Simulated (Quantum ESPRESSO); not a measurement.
HfS2:

```
Hf S
1.0
     3.63966    0.00000    0.00000
    -1.81983    3.15204    0.00000
     0.00000    0.00000    6.05556
Hf S
1 2
Direct
  0.00000 0.00000 0.00000
  0.33333 0.66667 0.23605
  0.66667 0.33333 0.76395
```

The cell is a database's computed one.

Base run:

```yaml
Program: Quantum ESPRESSO 7.5
Functional: LDA
Potentials_or_basis: PseudoDojo 0.4.1 SR LDA standard
Cutoff: 789 eV
Density_cutoff: 3157 eV
k_mesh: 8 × 8 × 4, shifted
Occupations: fermi-dirac, width 0.05 eV
Spin: no spin polarisation
```

Its results: pressure -4.6 GPa; largest force 0.302 eV/Å; electronic dielectric tensor (diagonal) 11.13, 11.13, 4.79.

Q: The run is repeated on the same cell with these changes: functional from LDA to PBEsol; potentials or basis from PseudoDojo 0.4.1 SR LDA standard to PseudoDojo 0.4.1 SR PBEsol standard. What comes out?

A: Pressure -1.6 GPa; largest force 0.042 eV/Å; electronic dielectric tensor (diagonal) 10.66, 10.66, 4.67.

Caveats: the cell is more than 3 GPa from zero pressure, which shifts response properties (some runs); this functional lacks dispersion, which binds the layers, so the pressure and a relaxed spacing across them are unreliable (some runs).

Of two timed runs behind this (inputs of 3 atoms), the shorter needed 14 min of wall time and the longer 15 min, on one thread of Intel Xeon at 2.5 GHz (Skylake/Cascade Lake). The hosts were shared, so the times are rough.
